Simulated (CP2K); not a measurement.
## Si under changes of volume

One of the cells (20.165 Å³/atom); the others are scaled copies at fixed shape and fractional positions:

```
Si
1.0
     3.84928    0.00000    0.00000
     1.92464    3.33357    0.00000
     1.92464    1.11119    3.14292
Si
2
Direct
  0.50000 0.50000 0.50000
  0.75000 0.75000 0.75000
```

| Item | Value |
| --- | --- |
| Program | CP2K 2026.2 |
| Functional | LDA |
| Potentials or basis | GTH_POTENTIALS Si GTH-PADE-q4; TZVP-MOLOPT-PBE-GTH basis |
| Density cutoff | 6123 eV |
| k mesh | 8 × 8 × 8 |
| Occupations | fermi-dirac, width 0.05 eV |
| Spin | no spin polarisation |

```tsv
volume (Å³/atom)	energy over the lowest point (meV/atom)	pressure (GPa)	gap on the mesh (eV)
18.955	5.02	3.1	0.54
19.358	0.00	0.9	0.58
19.761	0.19	-1.0	0.61
20.165	5.06	-2.8	0.65
20.568	14.12	-4.4	0.68
20.971	26.96	-5.8	0.71
21.375	?	?	?
```

**Question.** What does the run at 21.375 Å³/atom give?

**Answer.** Energy over the lowest point 43.18 meV/atom; pressure -7.1 GPa; gap on the mesh 0.74 eV.

Worked out: A Birch-Murnaghan fit of order 3 (a polynomial in V^(-2/3)) to the other rows has its minimum at 19.54 Å³/atom with B0 = V·E''(V) = 95 GPa and B' = 4.2. It gives 43.23 meV/atom at 21.375 Å³/atom, against the run's 43.18, and -dE/dV = -7.1 GPa, against -7.1. A straight line through the other rows of the gap, of slope 1.68 eV per unit of ln V, extrapolates to 0.74 eV, against the run's 0.74.

Energies are extrapolated to zero smearing.

Caveats: the basis of atomic orbitals isn't converged, which shifts pressures, moduli and gaps.

A mesh can miss the band edges.

Run times: 7 timed runs behind this (LDA single point; inputs of 2 atoms) took 23 to 30 s of wall time each (median 28 s), on one thread of Arm Neoverse V1. Launch command: `OMP_NUM_THREADS=1 cp2k.psmp -i si_eos.inp -o si_eos.out`. The hosts were shared, so the times are rough.
